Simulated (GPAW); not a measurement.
# ScF3 (Pm-3m) in GPAW: settings compared, part 2 of 2

GPAW 26.7.0. The steps go on from the part before.

### Step 3. Equation of state, optB88-vdW

File run.py:

```python
from ase.eos import EquationOfState
from ase.io import Trajectory, read
from ase.units import GPa
from gpaw import GPAW, PW

atoms = read('POSCAR')

traj = Trajectory('eos.traj', 'w')
volumes, energies = [], []
for x in [0.94, 0.96, 0.98, 1.0, 1.02, 1.04, 1.06]:
    a = atoms.copy()
    a.set_cell(atoms.cell * x**(1 / 3), scale_atoms=True)
    calc = GPAW(mode=PW(800),
                xc={'name': 'optB88-vdW', 'backend': 'libvdwxc'},
                kpts={'size': (6, 6, 6), 'gamma': True},
                occupations={'name': 'fermi-dirac', 'width': 0.05},
                nbands=30,
                convergence={'density': 1e-05, 'energy': 1e-05},
                maxiter=150,
                legacy_gpaw=True,
                txt=f'eos-{x:.2f}.txt')
    a.calc = calc
    energies.append(a.get_potential_energy(force_consistent=True))
    volumes.append(a.get_volume())
    calc.write(f'eos-{x:.2f}.gpw')
    traj.write(a)
    print(f'{x:.2f} {volumes[-1]:10.4f} A^3 {energies[-1]:14.6f} eV', flush=True)

v0, e0, B = EquationOfState(volumes, energies, eos='birchmurnaghan').fit()
print(f'V0 = {v0:.4f} A^3, E0 = {e0:.6f} eV, B0 = {B / GPa:.2f} GPa')
```

File POSCAR:

```
ScF3
1.0
    4.0124500000      0.0000000000      0.0000000000
    0.0000000000      4.0124500000      0.0000000000
    0.0000000000      0.0000000000      4.0124500000
Sc F
1 3
Direct
    0.0000000000      0.0000000000      0.0000000000
    0.0000000000      0.0000000000      0.5000000000
    0.0000000000      0.5000000000      0.0000000000
    0.5000000000      0.0000000000      0.0000000000
```

Potentials or basis: GPAW PAW data sets (gpaw-data 1.2.1), pw.

Command:

```console
> OMP_NUM_THREADS=1 python run.py
```

Standard output:

```text
___ ___ ___ _ _ _
 |   |   |_  | | | |
 | | | | | . | | | |
 |__ |  _|___|_____|  26.7.0
 |___|_|

Input parameters:
  convergence: {density: 1e-05,
                energy: 1e-05}
  kpts: {gamma: True,
         size: (6, 6, 6)}
  maxiter: 150
  mode: {ecut: 800.0,
         name: pw}
  nbands: 30
  occupations: {name: fermi-dirac,
                width: 0.05}
  xc: {backend: libvdwxc,
       name: optB88-vdW}

System changes: positions, numbers, cell, pbc, initial_charges, initial_magmoms

Initialize ...

species:
  Sc:
    name:    Scandium
    Z:       21.0
    valence: 11
    core:    10
    charge:  0.0  # [|e|]
    compensation charges:
      type: gauss
      rc: 0.39  # [Å]
      lmax: 2
    cutoffs:
      filter: 2.14  # [Å]
      core: 1.08  # [Å]
    projectors
    | kind |    occ | energy [eV] | rcut [Å] |
    |------|--------|-------------|----------|
    |   3s |  2.000 |     -55.031 |    1.228 |
    |   4s |  2.000 |      -4.183 |    1.228 |
    |   3p |  6.000 |     -33.625 |    1.281 |
    |   4p |  0.000 |      -1.467 |    1.281 |
    |   3d |  1.000 |      -3.233 |    1.196 |
    |    d |        |      23.979 |    1.196 |

    Using partial waves for Sc as LCAO basis

  F:
    name:    Fluorine
    Z:       9.0
    valence: 7
    core:    2
    charge:  0.0  # [|e|]
    compensation charges:
      type: gauss
      rc: 0.20  # [Å]
      lmax: 2
    cutoffs:
      filter: 1.14  # [Å]
      core: 0.74  # [Å]
    projectors
    | kind |    occ | energy [eV] | rcut [Å] |
    |------|--------|-------------|----------|
    |   2s |  2.000 |     -29.898 |    0.635 |
    |   2p |  5.000 |     -11.110 |    0.635 |
    |    s |        |      -2.687 |    0.635 |
    |    p |        |      16.102 |    0.635 |
    |    d |        |       0.000 |    0.635 |

    Using partial waves for F as LCAO basis

Reference energy: -28931.125476  # eV

Spin-paired calculation

Convergence criteria:
 Maximum [total energy] change in last 3 cyles: 1e-05 eV / valence electron
 Maximum integral of absolute [dens]ity change: 1e-05 electrons / valence electron
 Maximum integral of absolute [eigenst]ate change: 4e-08 eV^2 / valence electron
 Maximum number of scf [iter]ations: 150
 (Square brackets indicate name in SCF output, whereas a 'c' in
 the SCF output indicates the quantity has converged.)

Symmetries present (total): 48

  ( 1  0  0)  ( 1  0  0)  ( 1  0  0)  ( 1  0  0)  ( 1  0  0)  ( 1  0  0)
  ( 0  1  0)  ( 0  1  0)  ( 0  0  1)  ( 0  0  1)  ( 0  0 -1)  ( 0  0 -1)
  ( 0  0  1)  ( 0  0 -1)  ( 0  1  0)  ( 0 -1  0)  ( 0  1  0)  ( 0 -1  0)
[... 39 lines left out ...]
   7:     0.33333333    0.33333333    0.00000000         12/216
   8:     0.33333333    0.33333333    0.16666667         24/216
   9:     0.33333333    0.33333333    0.33333333          8/216
          ...
  19:     0.50000000    0.50000000    0.50000000          1/216

Wave functions: Plane wave expansion
  Cutoff energy: 800.000 eV
  Number of coefficients (min, max): 3082, 3136
  Pulay-stress correction: 0.000000 eV/Ang^3 (de/decut=0.000000)
  Using FFTW library
  ScaLapack parameters: grid=1x1, blocksize=None
  Wavefunction extrapolation:
    Improved wavefunction reuse through dual PAW basis

Occupation numbers: Fermi-Dirac:
  width: 0.0500  # eV

Eigensolver
   Davidson(niter=2)

Densities:
  Coarse grid: 27*27*27 grid
  Fine grid: 54*54*54 grid
  Total Charge: 0.000000

Density mixing:
  Method: separate
  Backend: msr1
  Linear mixing parameter: 0.05
  old densities: 10
  Width of damping distribution: 1.1
  Damping of long wavelength oscillations: 20

Hamiltonian:
  XC and Coulomb potentials evaluated on a 54*54*54 grid
  Using the optB88 Exchange-Correlation functional
  External potential:
    NoExternalPotential

XC parameters: optB88 with libvdwxc
  Mode: serial
  Semilocal: GGA_X_OPTB88_VDW+LDA_C_PW with 2 nearest neighbor stencil
  Corresponding non-local functional: vdW-DF
  Local blocksize: 54 x 54 x 54
  PAW datasets: PBE

Number of atoms: 4
Number of atomic orbitals: 25
Number of bands in calculation: 30
Number of valence electrons: 32
Bands to converge: occupied

... initialized

Initializing position-dependent things.

Density initialized from atomic densities
Creating initial wave functions:
  25 bands from LCAO basis set
  5 bands from random numbers

   .---------.
  /|         |
 * |         |
 | |         |
 | |         |
 F .---------.
 |F         /
 Sc---F----*

Atomic positions and initial magnetic moments

Positions:
   0 Sc     0.000000    0.000000    0.000000    ( 0.0000,  0.0000,  0.0000)
   1 F      0.000000    0.000000    1.965270    ( 0.0000,  0.0000,  0.0000)
   2 F      0.000000    1.965270    0.000000    ( 0.0000,  0.0000,  0.0000)
   3 F      1.965270    0.000000    0.000000    ( 0.0000,  0.0000,  0.0000)

Unit cell:
           periodic     x           y           z      points  spacing
  1. axis:    yes    3.930540    0.000000    0.000000    27     0.1456
  2. axis:    yes    0.000000    3.930540    0.000000    27     0.1456
  3. axis:    yes    0.000000    0.000000    3.930540    27     0.1456

  Lengths:   3.930540   3.930540   3.930540
  Angles:   90.000000  90.000000  90.000000

Effective grid spacing dv^(1/3) = 0.1456

iter:   1   -55.694824
iter:   2   -55.055384   -0.82  -1.12
iter:   3   -53.197267   -0.40  -1.16
iter:   4   -53.200231   -1.63  -1.61
iter:   5   -53.203801   -2.12  -1.83
iter:   6   -53.203099   -2.73  -2.69
iter:   7   -53.203282   -4.14  -3.09
iter:   8   -53.203218c  -4.93  -3.54
iter:   9   -53.203219c  -5.57  -3.98
iter:  10   -53.203218c  -6.25  -4.30
iter:  11   -53.203218c  -7.55c -5.09c

Converged after 11 iterations.

Dipole moment: (-0.000000, -0.000000, -0.000000) |e|*Ang

Energy contributions relative to reference atoms: (reference = -28931.125476)

Kinetic:        +49.557389
Potential:      -50.248973
External:        +0.000000
XC:             -52.765449
Entropy (-ST):   +0.000000
Local:           +0.253816
SIC:             +0.000000
--------------------------
Free energy:    -53.203218
Extrapolated:   -53.203218

Non-local optB88 correlation energy: 4.911153
Semilocal GGA_X_OPTB88_VDW+LDA_C_PW energy: -348.881568
(Not including atomic contributions)
Showing only first 2 kpts
 Kpt  Band  Eigenvalues  Occupancy
  0    14     -2.71682    2.00000
  0    15     -2.71682    2.00000
  0    16      4.45115    0.00000
  0    17      4.45115    0.00000

  1    14     -2.74208    2.00000
  1    15     -2.74208    2.00000
  1    16      4.46227    0.00000
  1    17      4.69327    0.00000

Fermi level: 0.02109

Gap: 6.639 eV
Transition (v -> c):
  (s=0, k=19, n=15, [0.50, 0.50, 0.50]) -> (s=0, k=0, n=16, [0.00, 0.00, 0.00])
Direct/indirect transitions are different
Direct gap: 7.168 eV
Transition at: (s=0, k=0, n=15, [0.00, 0.00, 0.00])
Writing to eos-0.94.gpw (mode='')
```

stdout:

```text
0.94    60.7235 A^3     -53.203218 eV
0.96    62.0155 A^3     -53.271203 eV
0.98    63.3075 A^3     -53.319248 eV
1.00    64.5995 A^3     -53.348722 eV
1.02    65.8915 A^3     -53.360462 eV
1.04    67.1834 A^3     -53.358090 eV
1.06    68.4754 A^3     -53.341876 eV
V0 = 66.2936 A^3, E0 = -53.361483 eV, B0 = 92.89 GPa
```

Run time: 4 min. Hardware: 1 thread of Arm Neoverse V1, shared host; peak memory 0.28 GiB.

Results:

```yaml
Equilibrium_volume: 16.57 Å³/atom
Bulk_modulus: 93 GPa
Pressure_derivative_of_the_bulk_modulus: "4.3 (rough: it moves with the points fitted)"
```

Energy against volume, from the lowest point:
| volume (Å³/atom) | energy (meV/atom) |
| --- | --- |
| 15.181 | 39.31 |
| 15.504 | 22.31 |
| 15.827 | 10.30 |
| 16.150 | 2.94 |
| 16.473 | 0.00 |
| 16.796 | 0.59 |
| 17.119 | 4.65 |

Caveat: the PAW data sets were made with another functional, which shifts forces and pressure a little. Zero-point motion and thermal expansion aren't in these numbers.
